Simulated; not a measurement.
From the elastic tensor of Ti₂C to moduli and sound speeds

The calculation used an electronic-structure code, DFT PBE, scalar-relativistic, plane waves, PAW. Plane waves to 420 eV; Γ-centred k mesh 18×18×18; Fermi-Dirac smearing of 0.15 eV. No spin polarisation.

The structure is trigonal, space group R-3m (No. 166). Conventional cell: a = 3.084 Å, b = 3.084 Å, c = 14.516 Å, α = 90.00°, β = 90.00°, γ = 120.00°. Ti (site symmetry 3m) has 3 C at 2.12 Å as nearest neighbours. Around C (site symmetry -3m) lie 6 Ti at 2.12 Å.

In a metal, frequencies and elastic constants depend on the k mesh and the smearing, soft modes and shear constants most.

Relaxed-ion constants (GPa, on the Cartesian axes of the calculation):
C11 = 309.6, C12 = 81.9, C13 = 61.5, C14 = -25.1, C22 = 309.6, C23 = 61.5, C24 = 25.1, C33 = 220.4, C44 = 45.3, C55 = 45.3, C56 = -25.1, C66 = 113.8 GPa; the others vanish.

Density 4.489 g/cm³; 3 atoms in 39.85 Å³.

The values that follow are for a polycrystal of randomly turned grains, by Hill's mean where one number stands. In a crystal this anisotropic the Voigt and Reuss bounds lie far apart, so Hill's mean and the sound speeds and Debye temperature from it are rough.

```json
{
 "Bulk modulus, Voigt / Reuss / Hill": "138.8 / 134.2 / 136.5 GPa",
 "Shear modulus, Voigt / Reuss / Hill": "83.2 / 61.8 / 72.5 GPa",
 "Young's modulus": "185 GPa",
 "Poisson ratio": "0.274",
 "Pugh ratio B/G": "1.88 (over 1.75, the rule of thumb for ductile)",
 "Universal anisotropy index": "1.76",
 "Longitudinal and transverse sound speeds": "7207 and 4019 m/s",
 "Debye temperature from the mean sound speed": "562 K"
}
```

Whether Ti2C exists in this form wasn't checked.

Cost: 1 run of about 19 core-minutes, on Intel Xeon Platinum 8488C (Sapphire Rapids) (shared hosts).

The stiffness is strongly directional: C11 at 309.6 GPa exceeds C33 at 220.4 GPa, and the basal shear constant C66 is far larger than C44. This suggests a rocksalt-derived stacking in which carbon-filled layers alternate with empty ones. Within the filled slabs, covalent Ti 3d–C 2p bonds resist both stretching and shear, whereas across the carbon-free gaps cohesion rests mainly on softer, less directional Ti–Ti metallic bonding. Sliding of the slabs over one another is then the easy deformation, which would account for the low C44. The same loss of Ti–C bonds probably makes the compound softer than stoichiometric TiC.

The tensor is positive definite, so the computed nonmagnetic state is elastically stable against small homogeneous strains; this doesn't exclude phonon instabilities at finite wavevector. The ductile label is less secure: the Reuss moduli put B/G above 1.75, but the Voigt moduli put it below. Easy slab shear may favour basal slip, but elastic constants alone establish neither dislocation mobility nor resistance to cleavage.
